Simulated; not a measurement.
# BaAlGeH: the cell at several levels of theory

One table from this session's results is given with a row withheld; the runs are named, their logs left out.

Program: an electronic-structure code. PAW datasets, plane waves, zero pressure. Calculated at 0 K for a non-magnetic cell.

### Starting point

Space group P3m1 (No. 156), trigonal; a = 4.382 Å, c = 5.250 Å in the conventional setting, 21.83 Å³ an atom. Near Ba stand 3 H at 2.62 Å; near Al stand 1 H at 1.74 Å and 3 Ge at 2.57 Å; near Ge stand 3 Al at 2.57 Å; near H stand 1 Al at 1.74 Å.

As a file:

```cif
data_structure
_symmetry_space_group_name_H-M 'P3m1'
_symmetry_Int_Tables_number 156
_cell_length_a 4.3823
_cell_length_b 4.3823
_cell_length_c 5.2501
_cell_angle_alpha 90.000
_cell_angle_beta 90.000
_cell_angle_gamma 120.000
_cell_volume 87.32
loop_
_atom_site_label
_atom_site_type_symbol
_atom_site_symmetry_multiplicity
_atom_site_Wyckoff_symbol
_atom_site_fract_x
_atom_site_fract_y
_atom_site_fract_z
_atom_site_occupancy
Ba1 Ba 1 b 0.33333 0.66667 0.09902 1
Al1 Al 1 a 0.00000 0.00000 0.64135 1
Ge1 Ge 1 c 0.66667 0.33333 0.55274 1
H1 H 1 a 0.00000 0.00000 0.97289 1
```

Set-up of the first run:

File input.yaml:

```yaml
crystal:
  lattice:
    - [4.3823160144, 0.0, 0.0]
    - [-2.1911580072, 3.7951969959, 0.0]
    - [0.0, 0.0, 5.250054]
  atoms:
    - { symbol: Ba, position: [0.33333333, 0.66666667, 0.099017] }
    - { symbol: Al, position: [0.0, 0.0, 0.641351] }
    - { symbol: Ge, position: [0.66666667, 0.33333333, 0.552739] }
    - { symbol: H, position: [0.0, 0.0, 0.972894] }
kpoints:
  mp_grid: { grid: [6, 6, 4] }
hamiltonian:
  xc: pbe
scf:
  occupations: { method: fermi_dirac, width: 0.02 }
relax:
  f_tol: 0.005
  cell: {}
```

Command:

```bash
$ dft run input.yaml --threads 2 --pin off --max-ram 2211MiB --backend cpu --events-out ev --progress --plain --runs-dir out
```

Among the steps run: Relaxation with PBE; r2SCAN: cell and atoms; PBEsol: cell and atoms; Relaxing with LDA.

One of the session's tables, all rows but one given; the rest of the session is left out.

| level | a (Å) | c (Å) | volume (Å³/atom) |
| --- | --- | --- | --- |
| PBE | 4.374 | 5.230 | 21.666 |
| r2SCAN | 4.346 | 5.260 | 21.516 |
| PBEsol | ? | ? | ? |
| LDA | 4.292 | 5.024 | 20.040 |

Estimate the missing values for PBEsol.

The run gave: a (Å): 4.331; c (Å): 5.084; volume (Å³/atom): 20.644. In the column «a (Å)» it lies between LDA (4.292) and r2SCAN (4.346).

What this shows: From the start to the first minimum the volume moved by -0.7 %. LDA gives the smallest cell and PBE the largest; they differ by 8.1 % in volume, a mean of 2.6 % in length.

Wall time of the runs with 4 atoms in the input: PBE relaxation, 17 s; LDA relaxation, 19 s; PBEsol relaxation, 20 s; r2SCAN relaxation, 30 s. They ran on 2 threads of Arm Neoverse V1. Each time covers all that its run computed. The hosts were shared with other jobs. The program was a development build.
